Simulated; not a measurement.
Wanted: the native input for a run.

```
Task                : single point
Functional          : PBE
Potentials or basis : built-in PAW
Cutoff              : 420 eV (not typed: the program's choice for these potentials)
k mesh              : 9 × 7 × 5
Occupations         : fermi-dirac, width 0.05 eV
Spin                : no spin polarisation
```

The system is MnO2.

```
CELL_PARAMETERS angstrom
2.90416 0.00000 0.00000
0.00000 3.84481 0.00000
0.00000 0.00000 6.16426
ATOMIC_POSITIONS crystal
Mn 0.50000 0.50000 0.34330
Mn 0.00000 0.00000 0.65670
O 0.50000 0.00000 0.83757
O 0.00000 0.50000 0.16243
O 0.50000 0.00000 0.42180
O 0.00000 0.50000 0.57820
```

Measurements of this composition are mostly on another form, of space group No. 136.

These files were run (other wordings do the same):

input.yaml

```yaml
crystal:
  lattice:
    - [2.904158, 0.0, 0.0]
    - [0.0, 3.84481, 0.0]
    - [0.0, 0.0, 6.164264]
  atoms:
    - { symbol: Mn, position: [0.5, 0.5, 0.3433015] }
    - { symbol: Mn, position: [0.0, 0.0, 0.6566985] }
    - { symbol: O, position: [0.5, 0.0, 0.8375675] }
    - { symbol: O, position: [0.0, 0.5, 0.1624325] }
    - { symbol: O, position: [0.5, 0.0, 0.4217995] }
    - { symbol: O, position: [0.0, 0.5, 0.5782005] }
hamiltonian:
  xc: pbe
  pseudopotentials: { kind: paw }
kpoints:
  mp_grid: { grid: [9, 7, 5] }
scf:
  occupations: { method: fermi_dirac, width: 0.05 }
output:
  forces: true
  stress: true
  eigenvalues: true
```

Potentials or basis: built-in PAW.

The run is started by

```bash
$ dft run input.yaml --threads 2 --pin off --max-ram 5632MiB --backend cpu --events-out ev --progress --plain --runs-dir out
```

Results of the run:

The pressure is -16.1 GPa and the largest force is 2.858 eV/Å. The band gap on the k mesh is none (metal or under the smearing width).

Caveat: the pressure holds a Pulay correction of +0.7 GPa for the finite cutoff; the run has no spin polarisation; semilocal functionals often make such compounds metallic where correlation or magnetic order opens a gap, which also shifts bond lengths; forces of over 1 eV/Å show positions far from the minimum, so gaps and moduli don't describe the material at rest.

Run time: 7.4 s on 2 threads of Arm Neoverse N1, with other jobs on the host, peak memory 0.39 GiB.
